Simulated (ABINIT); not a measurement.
Crystal: CuO.

```xyz
4
Lattice="1.9910 -2.1536 0.0000 1.9910 2.1536 0.0000 0.0000 0.0000 5.1559" Properties=species:S:1:pos:R:3 pbc="T T T"
Cu    0.9955   -1.0768    0.0000
Cu    0.9955    1.0768    2.5780
O     1.9910    0.0000    1.2890
O     1.9910    0.0000    3.8669
```

Measurements of this composition are mostly on another form, of space group No. 15.

Base run:

| Property | Result |
| --- | --- |
| Program | ABINIT 10.8.3 (patched build) |
| Functional | LDA |
| Potentials or basis | JTH PAW LDA v2.0 |
| Cutoff | 707 eV |
| k mesh | 9 × 9 × 5 |
| Occupations | fermi-dirac, width 0.05 eV |
| Spin | no spin polarisation |

Its results: band gap on the k mesh none (metal or under the smearing width); pressure -12.2 GPa.

Question: The run is repeated on the same cell with these changes: functional from LDA to PBEsol; potentials or basis from JTH PAW LDA v2.0 to JTH PAW PBE v2.0. What comes out?

Answer: Band gap on the k mesh none (metal or under the smearing width); pressure -5.8 GPa.

Caveats: the run has no spin polarisation; semilocal functionals often make such compounds metallic where correlation or magnetic order opens a gap, which also shifts bond lengths; the PAW data sets were made with another functional, which shifts forces and pressure a little (some runs).

Wall time of the runs with 4 atoms in the input: LDA band structure, 11 min; PBEsol band structure, 12 min. They ran on one thread of Arm Neoverse V2. Launch command: `abinit run.abi > log 2>&1`. Each time covers all that its run computed. The hosts were shared, so the times are rough.
